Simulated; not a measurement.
## InP3: iterations to self-consistency

Level of theory: DFT PBE, scalar-relativistic, plane waves, PAW.

```
In P
1.0
     3.72450    2.15034    3.29500
    -3.72450    2.15034    3.29500
     0.00000   -4.30068    3.29500
In P
2 6
Direct
  0.27550 0.27550 0.27550
  0.72450 0.72450 0.72450
  0.79630 0.24140 0.79630
  0.79630 0.79630 0.24140
  0.24140 0.79630 0.79630
  0.20370 0.75860 0.20370
  0.75860 0.20370 0.20370
  0.20370 0.20370 0.75860
```

* plane-wave cutoff: 420 eV
* Γ-centred k-mesh: 6×6×6
* occupation rule: Gaussian smearing, 0.1 eV
* spin treatment: unpolarised

Each run starts from superposed atomic densities and uses the program's default quasi-Newton mixer with a history of 8, at most 120 iterations and the default threshold on the density residual; only the mixing preconditioner differs.

| mixing preconditioner | iterations | converged | density residual (eV) at iterations 1, 3, 5 |
| --- | --- | --- | --- |
| none | 8 | yes | 3 0.14 0.0018 |
| kerker-dos | 7 | yes | 3 0.033 5.7e-05 |
| ldos | 8 | yes | 3 0.46 0.00016 |
| resta | 8 | yes | 3 0.018 0.00012 |

Cost: 4 runs of about 2 core-minutes in all, on AMD EPYC (Zen 3) (shared hosts).